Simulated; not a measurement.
## Two runs on ScGa₃

The geometry is COD entry 1523115, unchecked; take it as a test cell.

First run: DFT, PBE, all-electron LAPW, scalar-relativistic.

Command: `dft run input.yaml --threads 1 --pin off --max-ram 3072MiB --backend cpu --events-out ev --progress --plain --runs-dir out` The run took 72 s on 1 thread of Arm Neoverse V1, with other jobs on the host.

```yaml
crystal:
  lattice:
    - [4.095, 0.0, 0.0]
    - [0.0, 4.095, 0.0]
    - [0.0, 0.0, 4.095]
  atoms:
    - { symbol: Sc, position: [0.0, 0.0, 0.0] }
    - { symbol: Ga, position: [0.0, 0.5, 0.5] }
    - { symbol: Ga, position: [0.5, 0.0, 0.5] }
    - { symbol: Ga, position: [0.5, 0.5, 0.0] }
kpoints:
  mp_grid: { grid: [8, 8, 8] }
scf:
  occupations: { method: fermi_dirac, width: 0.05 }
hamiltonian:
  xc: pbe
  pseudopotentials: { kind: all_electron, lapw: { basis_error: 0.001 } }
output:
  forces: true
  stress: true
relax:
  f_tol: 0.005
  max_steps: 80
  cell: {}
```

Result: converged; relaxed volume 17.546 Å³/atom; 23 SCF iterations in all.

A second input differs as follows:

```diff
@@ -13,4 +13,5 @@
 scf:
   occupations: { method: fermi_dirac, width: 0.05 }
+  max_iter: 60
 hamiltonian:
   xc: pbe
@@ -23,3 +24,4 @@
   max_steps: 80
   cell: {}
+  max_displacement: 2.0
```

Task: Does the change harm the result?

Result: Not here: the run converged; energy at zero smearing 0.0 meV/atom from the first run; relaxed volume 17.546 Å³/atom; 23 SCF iterations in all, so the odd setting did no harm in this case.
